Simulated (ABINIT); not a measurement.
Runs of ABINIT 10.8.3 (patched build) on VO2. Symmetry: C2/m, No. 12, monoclinic system. The conventional cell has a = 5.024 Å, b = 3.067 Å, c = 5.048 Å, α = 90.00°, β = 107.92°, γ = 90.00°. V (site symmetry 2/m) has 6 O at 1.89 to 2.02 Å as nearest neighbours. O (site symmetry m) is surrounded by 3 V at 1.89 to 2.02 Å. The cell comes from a database or a generator and needn't be the stable form of this composition.

```tsv
level	potentials or basis	k mesh	gap on the mesh (eV)	pressure (GPa)	moment (μB)	largest force (eV/Å)
PBE	JTH PAW PBE v2.0	4 × 4 × 2	none	-6.3	1.00	(b)
LDA	JTH PAW LDA v2.0	6 × 6 × 4	none	(a)	1.00	1.07
PBEsol	JTH PAW PBE v2.0	4 × 4 × 2	none	-11.7	1.00	0.74
LDA	JTH PAW LDA v2.0	4 × 4 × 2	none	(c)	1.00	1.05
```

Alike in all rows: task single point; spin collinear, ferromagnetic start; cell as given; cutoff (eV) 626; smearing fermi-dirac 0.05 eV; the mesh is coarse, so values aren't converged.

Q: Fill in the values left out.

A: (a) -17.6; (b) 0.50; (c) -17.5.

Caveats: all runs use coarse meshes; semilocal functionals often make such compounds metallic where correlation or magnetic order opens a gap, which also shifts bond lengths; the atomic spheres overlap; so large a pressure means that the cell lies far from this level's equilibrium, or that cutoff or potentials fall short (some runs); forces of over 1 eV/Å show positions far from the minimum, so gaps and moduli don't describe the material at rest (some runs); the PAW data sets were made with another functional, which shifts forces and pressure a little (some runs).

A gap of «none» marks a metal or a gap under the smearing width.

Wall times with 3 atoms in the input: PBE single point, 33 s; LDA single point (2 runs), 24 to 89 s each; PBEsol single point, 64 s. They ran on one thread of Arm Neoverse V1. Launch command: `abinit run.abi > log 2>&1`. This isn't a like-for-like benchmark. The hosts were shared, so the times are rough.
